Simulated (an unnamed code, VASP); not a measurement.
# Cross-check of Al32O49 (start site: O_i (8-fold void)) between VASP and the unnamed code

Wanted: the spread between two codes on one cell, functional and k mesh. The cell is taken from a series of runs on this material, whose earlier steps may have relaxed, scaled, displaced or heated it; both programs get it as it stands.

Calculated with the unnamed code; plane waves, with VASP 6.6.1 beside it; r2SCAN.

## (1) Set-up

The cell holds 81 atoms: 32 Al and 49 O. Its edges and angles: a = 10.280 Å, b = 10.280 Å, c = 10.280 Å, α = 55.3°, β = 55.3°, γ = 55.3°. It derives from Al2O3 (Al2O3 (R-3c)). Nearest the centre at fractional (0.495, 0.496, 0.009): O81 at 0.91 Å, Al27 at 1.93 Å, O75 at 2.01 Å, O48 at 2.02 Å, O59 at 2.04 Å, O67 at 2.11 Å, O52 at 2.17 Å, Al6 at 2.17 Å. The cell carries charge +1.

Structure file:

```cif
data_structure
_symmetry_space_group_name_H-M 'P 1'
_symmetry_Int_Tables_number 1
_cell_length_a 10.2795
_cell_length_b 10.2795
_cell_length_c 10.2795
_cell_angle_alpha 55.343
_cell_angle_beta 55.343
_cell_angle_gamma 55.343
_cell_volume 684.98
loop_
_atom_site_label
_atom_site_type_symbol
_atom_site_fract_x
_atom_site_fract_y
_atom_site_fract_z
_atom_site_occupancy
Al1 Al 0.32717 0.31227 0.34840 1
Al2 Al 0.43009 0.42816 0.42896 1
Al3 Al 0.07359 0.07692 0.07504 1
Al4 Al 0.17873 0.17781 0.17455 1
Al5 Al 0.32157 0.31958 0.82163 1
Al6 Al 0.44909 0.41900 0.88557 1
Al7 Al 0.07602 0.07371 0.57392 1
Al8 Al 0.17428 0.17230 0.68400 1
Al9 Al 0.32399 0.82629 0.32352 1
Al10 Al 0.42599 0.92936 0.42422 1
Al11 Al 0.06753 0.57831 0.07010 1
Al12 Al 0.16720 0.68510 0.18725 1
Al13 Al 0.32598 0.82178 0.82392 1
Al14 Al 0.42650 0.92559 0.92737 1
Al15 Al 0.07362 0.57503 0.57668 1
Al16 Al 0.17836 0.67743 0.67489 1
Al17 Al 0.82587 0.32470 0.32206 1
Al18 Al 0.92888 0.42519 0.42574 1
Al19 Al 0.57665 0.07245 0.07243 1
Al20 Al 0.67875 0.17478 0.17723 1
Al21 Al 0.82916 0.32511 0.82028 1
Al22 Al 0.92438 0.42739 0.92703 1
Al23 Al 0.57569 0.07115 0.57631 1
Al24 Al 0.68224 0.17313 0.67137 1
Al25 Al 0.82245 0.82684 0.32467 1
Al26 Al 0.92673 0.92765 0.42685 1
Al27 Al 0.57296 0.57228 0.07671 1
Al28 Al 0.67525 0.67811 0.17356 1
Al29 Al 0.82455 0.82392 0.82375 1
Al30 Al 0.92761 0.92653 0.92566 1
Al31 Al 0.58056 0.58198 0.55839 1
Al32 Al 0.67808 0.67602 0.67437 1
O33 O 0.22416 0.03125 0.37311 1
O34 O 0.47266 0.12948 0.27630 1
O35 O 0.03043 0.37678 0.21954 1
O36 O 0.37998 0.22534 0.02057 1
O37 O 0.12555 0.27713 0.47667 1
O38 O 0.24876 0.46595 0.16474 1
O39 O 0.22156 0.02555 0.87914 1
O40 O 0.47399 0.12312 0.77807 1
O41 O 0.02829 0.37515 0.72397 1
O42 O 0.37355 0.21901 0.53851 1
O43 O 0.12439 0.27899 0.97235 1
O44 O 0.27800 0.47330 0.62619 1
O45 O 0.22408 0.52845 0.37977 1
O46 O 0.47310 0.62653 0.27820 1
O47 O 0.02440 0.88038 0.22430 1
O48 O 0.37069 0.72381 0.03386 1
O49 O 0.12540 0.77969 0.47252 1
O50 O 0.27873 0.97431 0.12478 1
O51 O 0.22772 0.52683 0.87419 1
O52 O 0.47786 0.63112 0.76031 1
O53 O 0.03053 0.87460 0.72271 1
O54 O 0.37637 0.72471 0.52399 1
O55 O 0.12882 0.77085 0.97632 1
O56 O 0.27938 0.97211 0.62545 1
O57 O 0.72164 0.02740 0.37697 1
O58 O 0.97355 0.12621 0.27772 1
O59 O 0.53118 0.36906 0.23322 1
O60 O 0.87506 0.22307 0.02841 1
O61 O 0.62877 0.27550 0.47176 1
O62 O 0.77820 0.47298 0.12433 1
O63 O 0.72407 0.02807 0.87273 1
O64 O 0.97450 0.12376 0.77908 1
O65 O 0.53534 0.37803 0.70190 1
O66 O 0.87888 0.22230 0.52580 1
O67 O 0.63809 0.26908 0.95993 1
O68 O 0.78058 0.47298 0.62209 1
O69 O 0.72708 0.52942 0.36854 1
O70 O 0.97059 0.62732 0.27924 1
O71 O 0.52879 0.87708 0.22035 1
O72 O 0.87372 0.72481 0.02612 1
O73 O 0.62698 0.78108 0.46649 1
O74 O 0.77929 0.97248 0.12466 1
O75 O 0.71910 0.52702 0.87663 1
O76 O 0.97312 0.62480 0.77912 1
O77 O 0.52824 0.87275 0.72428 1
O78 O 0.87600 0.72235 0.52841 1
O79 O 0.62534 0.77752 0.97187 1
O80 O 0.77958 0.97106 0.62535 1
O81 O 0.40444 0.47296 0.04395 1
```

## (2) the unnamed code: single point, r2SCAN

The unnamed code runs on its default PAW (the set named soft_2) files.

A single point takes one fixed geometry, so differences don't come from the geometry; what else differs is listed under the comparison.

Contents of input.yaml:

```yaml
crystal:
  checkpoint: "../qp1_M1.relax.run"
  host: checkpoint
total_charge: 1
basis:
  ecutwfc: 500
  xc_grid: 2
hamiltonian:
  xc: r2scan
kpoints:
  mp_grid: { grid: [1, 1, 1], shift: [0.25, 0.25, 0.25] }
magnetization:
  spin_polarized: true
  initial_magnetization: 1
  spin_locking: { lock_magnetization: hard }
scf:
  occupations: { method: fermi_dirac, width: 0.01 }
  max_iter: 80
output:
  forces: true
  eigenvalues: true
  charged_corrections:
    epsilon: [3.3, 3.3, 3.26]
    static_epsilon: [9.72, 9.72, 11.81]
    defect_position: [0.494839, 0.495925, 0.009237]
checkpoint:
  write: "../qp1_M1.r2scan.run"
  compress: false
  write_wavefunctions: false
  write_every: 100000
```

Run with:

```sh
$ dft run input.yaml --threads 8 --pin off --max-ram 22609MiB --backend cpu --events-out ev --progress --plain --runs-dir out
```

Numbers of over 12 decimals in the logs are rounded to 6 here.

The program printed:

```text
Warning: This run holds its total moment fixed (magnetization.spin_locking.lock_magnetization: hard) and mixes its density by anderson or broyden (scf.mixing.algorithm, typed or taken by auto). Slabs with a fixed moment have converged under broyden above another state at the same moment, at the default mixing steps and at smaller ones, and under scf.lower_state_search: standard, light or off a state that such a mixer [...]
crystal.checkpoint: the structure is that of <dir>, a `relax` run, at its step 14: its result, under pbesol at a charge of 1 e; 81 atoms read, 1 with a starting moment; this deck's functional is r2scan; this run starts in the magnetic order that was found there; no density is read with it (checkpoint.read); crystal.structure_sha256 for this input is
Engine: dft, aarch64-unknown-linux-gnu
Pseudopotentials: kind: paw
Pseudopotential: Al, paw, valence charge 3, recommended cutoff 500 eV (meta_gga), Al.paw
Pseudopotential: O, paw, valence charge 6, recommended cutoff 500 eV (meta_gga), O.paw
Functional definition: r2SCAN
  parameter k0 = 0.174
  parameter k1 = 0.065
  parameter a1 = 4.9479
  exchange = r2scan_x(k0 = k0, k1 = k1, a1 = a1)
  correlation = r2scan_c
Crystal: 81 atoms, lattice volume = 684.980 Å³
Basis set: ecut = 500 eV, 17407 PW (Γ), exchange–correlation on 150×150×150 points (8 copies of the dense FFT grid, shifted against one another)
Bands: 276, of which v1, the nominal top of the filled ones, is band 195 counted from 1 (194 counted from 0)
Symmetry: 1 space group operations
Space group: P1 (ITA 1), of the structure as read, at distance tolerance 8.8e-5 Å
Magnetic group: BNS 1.1 (UNI 1), of the structure as read, at distance tolerance 8.8e-5 Å
k-points: 1
Non-local potential: Al, projectors of the file, l = 0: 2, l = 1: 2, l = 2: 1
Non-local potential: O, projectors of the file, l = 0: 2, l = 1: 2, l = 2: 1
PAW form: soft (Blöchl's): semilocal exchange-correlation on the pseudo side does not see the compensation charge
PAW frozen core: Al, regenerated for the run's functional (the file was generated under x = pbe(κ = 0.804, μ = 0.219515), c = pbe(β = 0.066725))
PAW frozen core: O, regenerated for the run's functional (the file was generated under x = pbe(κ = 0.804, μ = 0.219515), c = pbe(β = 0.066725))
PAW one-centre angular grid: Al, 302 points (default); XC on 160 Gauss nodes
PAW one-centre angular grid: O, 302 points (default); XC on 160 Gauss nodes
Initial density: superposition of atomic densities (chi_scale 0.1, normalization cell, long waves kept (reshape's long-wave potential 0.22 eV rms))
Starting moments: Σ|m| = 1 μB on 1 of 81 sites
Initial wavefunctions: pseudopotential atomic-orbital guess
Functional: x = r2scan, c = r2scan; τ floored in thin density (d = 2e-4 eV/Å³)
SCF iter   1: F=—  HF=-45316.713951 eV  |F-HF|=—  |Δ(HF+E_count)|=         —  Δρ=6.87e-2 (↑6.87e-2 ↓6.84e-2)  dr2=1.26e2  dr2_τ=3.87e0  dr2_m=3.58e-1  M=1.000 μB ∫|m|=1.075 μB  β_m=1.20  ethr=3.10e-3  ⟨swp⟩=6.0  Hψ=2367  notcnv=0  defer=115
preconditioner: auto → Resta (q_TF=auto, 2.483 Å⁻¹)  ε∞=3.0  [insulator: Δε(μ)=0.977 eV  Ē_g=19.668 eV  σ=0.010 eV  W_gap=1.00  n_scr=174 (ndim 8)  ℏωp=28.0 eV  f_vac=0.000  D(μ)=0.00/eV (n_scr^D=0)  ε∞_Penn≈3.0]
spin=Collinear: Resta preconditioning applied to the charge; magnetization (m = ρ↑ − ρ↓) channel mixes plain (no charge-response kernel on spin).
SCF iter   2: F=—  HF=-45296.846915 eV  |F-HF|=—  |Δ(HF+E_count)|=    1.99e1  Δρ=3.52e-2 (↑3.52e-2 ↓3.51e-2)  dr2=3.51e1  dr2_τ=3.76e-1  dr2_m=4.88e-3  M=1.000 μB ∫|m|=1.122 μB  β_m=1.20  ethr=3.10e-3  ⟨swp⟩=3.0  Hψ=1040  notcnv=0  defer=155  κ⁻¹=1.0e0(r=1)
SCF iter   3: F=—  HF=-45295.088548 eV  |F-HF|=—  |Δ(HF+E_count)|=    1.76e0  Δρ=1.90e-2 (↑1.84e-2 ↓1.90e-2)  dr2=4.92e0  dr2_τ=1.06e-1  dr2_m=2.28e-2  M=1.000 μB ∫|m|=1.134 μB  β_m=1.20  ethr=3.10e-3  ⟨swp⟩=3.0  Hψ=1000  notcnv=0  defer=155  κ⁻¹=6.1e-2(r=2)
SCF iter   4: F=—  HF=-45295.078784 eV  |F-HF|=—  |Δ(HF+E_count)|=   9.76e-3  Δρ=1.20e-2 (↑1.20e-2 ↓1.20e-2)  dr2=1.69e0  dr2_τ=4.97e-2  dr2_m=7.75e-4  M=1.000 μB ∫|m|=1.137 μB  β_m=1.20  ethr=1.27e-3  ⟨swp⟩=2.0  Hψ=985  notcnv=0  defer=155  κ⁻¹=9.0e-3(r=3)
SCF iter   5: F=—  HF=-45295.044291 eV  |F-HF|=—  |Δ(HF+E_count)|=   3.45e-2  Δρ=3.32e-3 (↑2.17e-3 ↓3.32e-3)  dr2=1.09e-1  dr2_τ=4.40e-3  dr2_m=9.84e-3  M=1.000 μB ∫|m|=1.136 μB  β_m=1.20  ethr=4.34e-4  ⟨swp⟩=3.5  Hψ=801  notcnv=0  defer=155  κ⁻¹=7.3e-4(r=4)
[...]
atom  27  O      0.07978053     0.02394778    -0.01036303
  atom  28  O      0.05366055    -0.03839155    -0.01809653
  atom  29  O     -0.02041300     0.02854998    -0.00028878
  atom  30  O      0.03511904    -0.00244009     0.01247069
  atom  31  Al    -0.02949750     0.05975199     0.01648024
  atom  32  Al     0.00482065    -0.01171139    -0.02727646
  atom  33  Al    -0.00348232    -0.00166221     0.01268965
  atom  34  Al    -0.01008549     0.03169878    -0.02172018
  atom  35  O     -0.01538322    -0.00383920     0.03438227
  atom  36  O      0.02875714    -0.07442681    -0.02134459
  atom  37  O      0.02958280     0.03749471    -0.00533939
  atom  38  O      0.01308464    -0.02450472    -0.02221214
  atom  39  O      0.00256023     0.02579109    -0.02310127
  atom  40  O      0.03234043     0.00220776    -0.00510063
  atom  41  Al    -0.00690269    -0.00237471     0.00615756
  atom  42  Al    -0.02100506    -0.02066394     0.00047704
  atom  43  Al     0.04116990     0.01534886     0.01631986
  atom  44  Al     0.05411341    -0.02883991     0.01524505
  atom  45  O     -0.04197733    -0.00265386    -0.00005743
  atom  46  O     -0.03425497    -0.02943706     0.00659514
  atom  47  O     -0.01483057     0.04532901    -0.03816046
  atom  48  O      0.01357454    -0.03758644     0.00808253
  atom  49  O     -0.02916842     0.02709341     0.01533954
  atom  50  O      0.04816518     0.01044380    -0.00490564
[...]
atom  74  Al    -0.01784603     0.00384426    -0.03702481
  atom  75  O     -0.03911564    -0.00272565    -0.00055745
  atom  76  O     -0.02093499    -0.03274972    -0.00665665
  atom  77  O      0.01197464     0.03170012     0.00724228
  atom  78  O      0.02593364    -0.04625751     0.00684643
  atom  79  O     -0.02007844     0.03087778     0.00976411
  atom  80  O      0.03139701     0.00589563     0.00918948
  atom  81  O     -0.09379308    -0.15786278    -0.18640423
  max |Σ_I F_I| component: 9.56e-4 eV/Å
--- Charged-cell corrections in eV (Makov–Payne, q = +1.000 e, ε = [3.300, 3.300, 3.260] of the electrons, [9.720, 9.720, 11.810] with the ions) ---
  F (periodic)     = -45295.048153  (uncorrected; the corrections below are reported, never added to it)
  E_corr1          = +0.716321  (monopole, q²α_M/2ε̄L, of the cell on which ε is isotropic)
  F Makov-Payne    = n/a  (the rows are of the electrons' constant alone; dft place-levels tells what screens the charge)
  no potential alignment in this run, which stands beside a crystal: run the host's input off dft write-host-input, and read the two finished runs by dft place-levels (neither reads a slab, a wire or a sheet, whose cell leaves a vacuum)
--- Band table (eV) ---
  k-point 0 ↑: bands = [... 191 lower, 7.2082, 7.2588, 7.3304, 7.3981, 13.9583, 14.7540, 16.2427, 17.3191, ... 77 higher]
  k-point 0 ↓: bands = [... 191 lower, 7.2887, 7.3124, 7.4886, 8.5989, 14.3706, 14.7659, 16.2525, 17.3280, ... 77 higher]
```

It took 36 s on 8 threads of Arm Neoverse V2, shared host; peak memory 3 GiB.

[end of part 1 of 2]

[Lines on the potential files, build, host, timing and source positions are cut from VASP's logs without a mark.]

[Logs are printed without paths, hosts, clocks, repeated set-up lines and the standing remarks that a program may print on its own settings, such as how far it seeks lower states.]

[Hosts, paths, dates, database ids (printed as entryN), source tags and the programs' standing remarks are cut or masked in the printed files.]

[VASP runs that did not converge can be left out without a line of their own.]
